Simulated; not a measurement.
# LaBi: relaxation of cell and atoms with PBEsol

The system is LaBi.

```
Bi La
1.0
     0.00000    3.28250    3.28250
     3.28250    0.00000    3.28250
     3.28250    3.28250    0.00000
Bi La
1 1
Direct
  0.50000 0.50000 0.50000
  0.00000 0.00000 0.00000
```

```json
{
 "Program": "unnamed code",
 "Task": "relaxation of cell and atoms",
 "Functional": "PBEsol",
 "Potentials or basis": "all-electron LAPW, scalar-relativistic",
 "Basis error allowed": "0.001 eV/atom",
 "k mesh": "7 × 7 × 7",
 "Occupations": "fermi-dirac, width 0.05 eV",
 "Spin": "no spin polarisation",
 "Target pressure": "5 GPa"
}
```

```
Relaxed volume                                         : 32.59 Å³/atom
Relaxed cell                                           : a = 4.517 Å, b = 4.517 Å, c = 4.517 Å, α = 60.00°, β = 60.00°, γ = 60.00°
Space group after relaxing (to 0.05 Å)                 : Fm-3m (No. 225)
Energy change on relaxing (the enthalpy is what falls) : +38.7 meV/atom
Ionic steps                                            : 5
Pressure after relaxing                                : 5.0 GPa
```

Step by step:
```tsv
step	energy change (eV)	largest force (eV/Å)	volume (Å³)
1	0.0000	0.0000	70.74
2	0.2811	0.0000	60.89
3	0.0638	0.0000	65.64
4	0.0773	0.0000	65.18
5	0.0773	0.0000	65.18
```

Final structure:
```
Bi La
1.0
     0.00000    3.19412    3.19412
     3.19412    0.00000    3.19412
     3.19412    3.19412    0.00000
Bi La
1 1
Direct
  0.50000 0.50000 0.50000
  0.00000 0.00000 0.00000
```

Run time: 17 s on 2 threads of AMD EPYC 7R43 64-Core Processor (Zen 3) (shared host), peak memory 0.35 GiB.
